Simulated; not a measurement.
Crystal: B2Ru.

```
Ru B
1.0
     2.86500    0.00000    0.00000
     0.00000    4.64500    0.00000
     0.00000    0.00000    4.04500
Ru B
2 4
Direct
  0.50000 0.50000 0.15080
  0.00000 0.00000 0.84920
  0.50000 0.69100 0.63900
  0.50000 0.30900 0.63900
  0.00000 0.19100 0.36100
  0.00000 0.80900 0.36100
```

Base run:

| Item | Value |
| --- | --- |
| Program | unnamed code |
| Functional | LDA |
| Potentials or basis | built-in PAW |
| Cutoff | 420 eV (not typed: the program's choice for these potentials) |
| k mesh | 9 × 6 × 7 |
| Occupations | fermi-dirac, width 0.05 eV |
| Spin | no spin polarisation |

Its results: band gap on the k mesh none (metal or under the smearing width); pressure -10.5 GPa; largest force 0.460 eV/Å.

Problem. The run is repeated on the same cell with these changes: functional from LDA to r2SCAN; cutoff from 420 eV (not typed: the program's choice for these potentials) to 500 eV (not typed: the program's choice for these potentials). What comes out?

Solution. Band gap on the k mesh none (metal or under the smearing width); pressure -1.0 GPa; largest force 0.480 eV/Å.

Caveats: the PAW data sets come from PBE, with cores solved anew for the run's functional, which leaves a small shift of forces and pressure.

Wall times with 6 atoms in the input: LDA band structure, 35 s; r2SCAN band structure, 50 s. They ran on 2 threads of Intel Xeon at 2.5 GHz (Skylake/Cascade Lake). The times give a sense of scale, and aren't a controlled comparison. The hosts were shared with other jobs. The program was a development build.
